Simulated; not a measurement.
# Fe3Si: one input, then a changed one

Structure from Materials Project entry mp-2199 (possibly hypothetical). The listed cell was then made from it by scaling, straining or moving an atom.

First run: DFT, PBE, all-electron LAPW, scalar-relativistic.

Command: `dft run input.yaml --threads 1 --pin off --max-ram 6144MiB --backend cpu --events-out ev --progress --plain --runs-dir out` The run took 2.4 min on 1 thread of Intel(R) Xeon(R) 6975P-C (Granite Rapids) (shared host), peak memory 0.84 GiB.

```yaml
crystal:
  lattice:
    - [0.0, 2.7852711748, 2.7852711748]
    - [2.7852711748, 0.0, 2.7852711748]
    - [2.7852711748, 2.7852711748, 0.0]
  atoms:
    - { symbol: Fe, position: [0.75, 0.75, 0.75], spin: 3.0 }
    - { symbol: Fe, position: [0.25, 0.25, 0.25], spin: 3.0 }
    - { symbol: Fe, position: [0.5, 0.5, 0.5], spin: 3.0 }
    - { symbol: Si, position: [0.0, 0.0, 0.0] }
magnetization:
  spin_polarized: true
kpoints:
  mp_grid: { grid: [10, 10, 10] }
scf:
  occupations: { method: fermi_dirac, width: 0.05 }
hamiltonian:
  xc: pbe
  pseudopotentials: { kind: all_electron, lapw: { basis_error: 0.001 } }
output:
  forces: true
  stress: true
relax:
  f_tol: 0.005
  max_steps: 80
  cell: {}
```

Result: converged; relaxed volume 10.983 Å³/atom; moment 4.99 μB; 35 SCF iterations in all.

The input is then changed:

```diff
@@ -14,5 +14,7 @@
   mp_grid: { grid: [10, 10, 10] }
 scf:
-  occupations: { method: fermi_dirac, width: 0.05 }
+  occupations: { method: fermi_dirac, width: 0.025 }
+  mixing: { algorithm: msr1, beta: 0.3, ndim: 8 }
+  convergence: { dr2_threshold: 1.0e-06 }
 hamiltonian:
   xc: pbe
```

Task: Predict the outcome of the changed run.

Result: It converged; energy at zero smearing 0.0 meV/atom from the first run; relaxed volume 10.995 Å³/atom; moment 5.06 μB; 32 SCF iterations in all.
